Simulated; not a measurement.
# RbAu (Pm-3m), a vibration from a frozen displacement

Level of theory: DFT r2SCAN, scalar-relativistic, plane waves, PAW. Settings: plane waves to 500 eV, k-mesh 8×8×8 (Γ-centred), Gaussian smearing 0.05 eV. Spin–orbit coupling is left out, which matters for the heavy elements here. No spin polarisation. Energies are free energies at this smearing, counted from the undisturbed cell; pressure is positive in compression.

Reference structure (as given, not relaxed at this level; it stands at 0.0 GPa):

```
Rb Au
1.0
     4.09800    0.00000    0.00000
     0.00000    4.09800    0.00000
     0.00000    0.00000    4.09800
Rb Au
1 1
Cartesian
  2.0490 2.0490 2.0490
  0.0000 0.0000 0.0000
```

Every Rb atom is moved by x along the Cartesian unit vector (-1.000, 0.000, 0.000); the cell and all other atoms stay fixed. The cell's volume is 68.82 Å³; the moved atoms weigh 85.468 u together and the others 196.967 u. Some rows repeat others by symmetry and weren't run.

| x (Å) | ΔE (meV/cell) | total force on the moved atoms along the move (eV/Å) | pressure (GPa) |
| --- | --- | --- | --- |
| -0.1000 | 5.60 | 0.1121 | 0.0438 |
| -0.0875 | 4.29 | 0.0981 | 0.0323 |
| -0.0750 | 3.15 | 0.0841 | 0.0224 |
| -0.0625 | 2.19 | 0.0700 | 0.0140 |
| -0.0500 | 1.40 | 0.0560 | 0.0071 |
| -0.0375 | 0.79 | 0.0420 | 0.0017 |
| -0.0250 | 0.35 | 0.0280 | -0.0021 |
| -0.0125 | 0.09 | 0.0140 | -0.0044 |
| 0.0000 | 0.00 | 0.0000 | -0.0052 |
| 0.0125 | 0.09 | -0.0140 | -0.0044 |
| 0.0250 | 0.35 | -0.0280 | -0.0021 |
| 0.0375 | 0.79 | -0.0420 | 0.0017 |
| 0.0500 | 1.40 | -0.0560 | 0.0071 |
| 0.0625 | 2.19 | -0.0700 | 0.0140 |
| 0.0750 | 3.15 | -0.0841 | 0.0224 |
| 0.0875 | 4.29 | -0.0981 | 0.0323 |
| 0.1000 | 5.60 | -0.1121 | 0.0438 |

Task: What frequency belongs to this motion?

Result: The force constant is k = −dF/dx = 1.120 eV/Å², from the parabola through x = -0.0125, 0 and 0.0125. In every cell the moved atoms swing against the rest, so the mass is μ = m₁m₂/(m₁ + m₂) = 59.604 u, and ν̃ = 521.5 cm⁻¹ × √(|k|/μ) = 71 cm⁻¹. To first order in x, and within 1 %, the force on every atom lies along the move and, within each of the two groups, in proportion to the atom's mass, so this is itself a mode at the zone centre of this cell, taken without macroscopic field (the transverse frequency in a polar insulator).

Task: How far does the harmonic law reach?

Result: At x = -0.100 Å, kx²/2 = 5.60 meV against the computed 5.60 meV (+0.1 %): the well is still close to harmonic there.

Run times: 9 of the runs behind this (r2SCAN single point; inputs of 2 atoms) needed 11 to 27 s of wall time each (median 21 s), on one thread of Arm Neoverse N1 or Arm Neoverse V1. Launch command of the longest: `dft run input.yaml --threads 1 --pin off --max-ram 2560MiB --backend cpu --events-out ev --progress --plain --runs-dir out`. The hosts were shared, and the program was a development build.
